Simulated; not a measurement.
# PtTe2 (P-3m1): the volume at zero pressure

Where does the pressure of PtTe2 (P-3m1) vanish?

The COD entry's cell or inner coordinates are ideal or old and differ from later refinements, so a difference from it is no clean test against experiment.

Method: DFT PBE, scalar-relativistic, plane waves, PAW.

The runs add the D3(BJ) dispersion term to the functional named.

## (1) The system as given

Symmetry: P-3m1, No. 164, trigonal system. Conventional cell: a = 4.010 Å, b = 4.010 Å, c = 5.201 Å, α = 90.00°, β = 90.00°, γ = 120.00°. Te (site symmetry 3m) has 3 Pt at 2.66 Å as nearest neighbours. Pt (site symmetry -3m) is surrounded by 6 Te at 2.66 Å.

Structure file:

```xyz
3
Lattice="4.0100 0.0000 0.0000 -2.0050 3.4728 0.0000 0.0000 0.0000 5.2010" Properties=species:S:1:pos:R:3 pbc="T T T"
Te    0.0000    2.3152    1.3002
Te    2.0050    1.1576    3.9007
Pt    0.0000    0.0000    0.0000
```

## (2) First run, at the start cell

File input.yaml:

```yaml
crystal:
  lattice:
    - [4.01, 0.0, 0.0]
    - [-2.005, 3.4727618692, 0.0]
    - [0.0, 0.0, 5.201]
  atoms:
    - { symbol: Te, position: [0.3333333333, 0.6666666667, 0.25] }
    - { symbol: Te, position: [0.6666666667, 0.3333333333, 0.75] }
    - { symbol: Pt, position: [0.0, 0.0, 0.0] }
basis:
  ecutwfc: 420
  ecutrho_ratio: 4
kpoints:
  mp_grid: { grid: [10, 10, 8] }
hamiltonian:
  xc: pbe
  dispersion: d3bj
scf:
  occupations: { method: gaussian, width: 0.05 }
output:
  forces: true
  stress: true
  eigenvalues: true
relax:
  f_tol: 0.01
  max_steps: 40
  cell: { stress_tol: 0.1, fix: [volume] }
```

Command:

```sh
$ dft run input.yaml --threads 4 --pin off --max-ram 10240MiB --backend cpu --events-out ev --progress --plain --runs-dir out
```

Before running it: what results should come out? Wanted: volume; pressure; conventional cell; gap on the mesh.

As calculated:

| quantity | value |
| --- | --- |
| volume | 24.143 Å³/atom |
| pressure | 0.15 GPa |
| conventional cell | a = 4.053 Å, b = 4.053 Å, c = 5.091 Å, α = 90.00°, β = 90.00°, γ = 120.00° |
| gap on the mesh | none (metal) |

**Reading.** The volume stayed at 24.14 Å³/atom (+0.0 %), where 0.15 GPa is left. Measured lattice constant a of PtTe2: 4.0257 Å (“Transport properties of semimetallic transition metal dichalcogenides”, 2018, arxiv:1807.08227). This calculation gives 4.053 Å (+0.7 %). 2 values of this kind are on record in papers (4.025 to 4.0257 Å); this one was drawn at random among those near their median. The calculation has no thermal expansion or zero-point motion. Spin–orbit coupling is left out, though the cell holds Pt; in elements this heavy it can shift levels and gaps by tenths of an eV.

**Sources of the measured values.**

“Transport properties of semimetallic transition metal dichalcogenides”, 2018, arxiv:1807.08227 reports, for a bulk crystal of PtTe2: lattice constant a 4.0257 Å.

Run time: the PBE+D3(BJ) fixed-volume relaxation behind this (3 atoms in its input) needed 77 s on 4 threads of Intel Xeon at 2.5 GHz (Skylake/Cascade Lake), with a peak memory of 0.55 GiB. The host was shared, and the program was a development build.
